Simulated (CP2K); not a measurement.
The system is SiO2.

```
Si O
1.0
     4.23317    0.00000    0.00000
     0.00000    4.23317    0.00000
     0.00000    0.00000    2.69349
Si O
2 4
Direct
  0.00000 0.00000 0.00000
  0.50000 0.50000 0.50000
  0.80684 0.19316 0.50000
  0.30684 0.30684 0.00000
  0.19316 0.80684 0.50000
  0.69316 0.69316 0.00000
```

The cell comes from a database or a generator and needn't be the stable form of this composition.

Base run:

- Program: CP2K 2026.2
- Functional: PBEsol
- Potentials or basis: POTENTIAL_UZH Si GTH-PBE-q4, O GTH-PBE-q6; DZVP-MOLOPT-PBE-GTH basis
- Density cutoff: 11565 eV
- k mesh: 6 × 6 × 10
- Occupations: fermi-dirac, width 0.05 eV
- Spin: no spin polarisation

Its results: band gap on the k mesh 4.86 eV, direct; pressure -2.4 GPa; largest force 0.033 eV/Å.

Q: After a change of settings the same cell gave: band gap on the k mesh 4.96 eV, direct; pressure 0.1 GPa; largest force 0.098 eV/Å. Which change was it?
A. functional from PBEsol to BLYP
B. functional from PBEsol to TPSS
C. functional from PBEsol to PW91
D. functional from PBEsol to AM05

A: C.

PW91 binds less tightly than PBEsol, so the same cell stands under more pressure.

Caveats: the potentials were made for another functional, which shifts forces and pressure; the basis of atomic orbitals isn't converged, which shifts pressures, moduli and gaps.

Not every run made on this cell is shown here.

Cost: 7 timed runs behind this (inputs of 6 atoms) took 44 s to 1.7 min of wall time each (median 45 s), on one thread of Arm Neoverse V1. Of these: PBEsol band structure, 45 s; PBE band structure, 45 s; AM05 band structure, 45 s; PW91 band structure, 47 s; BLYP band structure, 67 s; TPSS band structure, 1.7 min. This isn't a like-for-like benchmark. The hosts were shared with other jobs, which can slow a run.
